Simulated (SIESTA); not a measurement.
Runs of SIESTA 5.4.2 on MnS. It takes space group F-43m (No. 216, cubic). Conventional cell: a = 4.947 Å, b = 4.947 Å, c = 4.947 Å, α = 90.00°, β = 90.00°, γ = 90.00°. Around Mn (site symmetry -43m) lie 4 S at 2.14 Å. S (site symmetry -43m) is surrounded by 4 Mn at 2.14 Å. The cell is a database's computed one.

```csv
task,level,potentials or basis,U,cell,hubbard projector method,polarization grid,U from the first cycle,broadening (eV),window from (eV),energy shift,gap on the mesh (eV),pressure (GPa),moment (μB)
single point,PBE,"PseudoDojo 0.4 standard (PBE files), DZP (energy shift 0.002 Ry)",-,as given,-,-,-,-,-,0.002 Ry,none,4.8,(a)
Berry-phase polarisation,PBE+U,"unnamed code (PBE files), DZP (energy shift 0.005 Ry)",Mn d U = 3 eV,as given,1,20 × 5 × 5,-,-,-,0.005 Ry,none,48.7,4.22
single point,PBE,"PseudoDojo 0.4 standard (PBE files), DZP (energy shift 0.002 Ry)",-,"atoms moved at random, drawn with an rms of 0.05 Å",-,-,-,-,-,0.002 Ry,none,5.8,0.27
density of states,vdW-DF+U,"SG15 1.2 NC or PseudoDojo by element (PBE files), DZP (energy shift 0.01 Ry)",Mn d U = 1 eV,volume scaled by 1.04,2,-,yes,0.1 eV,-15 eV,0.01 Ry,none,32.9,3.81
```

Alike in all rows: spin collinear, ferromagnetic start; k mesh 9 × 9 × 9; smearing fermi-dirac 0.05 eV; grid cutoff 800 Ry.

Fill in the values left out.

(a) 0.26.

Caveats: semicore shells carry a single zeta, which can move pressures by several GPa and volumes by a few percent; the basis of atomic orbitals isn't converged, which shifts pressures, moduli and gaps; the moment fell far below its start of 4 μB, so a state of higher moment may lie lower in energy (some runs); semilocal functionals often make such compounds metallic where correlation or magnetic order opens a gap, which also shifts bond lengths (some runs); a cell with one magnetic atom can't hold antiferromagnetic order, which such compounds often take (some runs); the pressure on the cell as given is tens of GPa (some runs); the potentials were made for another functional, which shifts forces and pressure (some runs).

A gap of «none» marks a metal or a gap under the smearing width.

Cost: 4 timed runs behind this (inputs of 2 atoms) took 1.8 to 7.6 min of wall time each, on one thread of Arm Neoverse V1 or Arm Neoverse V2. Launch command of the longest: `siesta < MnS.fdf > MnS.out 2>&1`. The hosts were shared with other jobs.
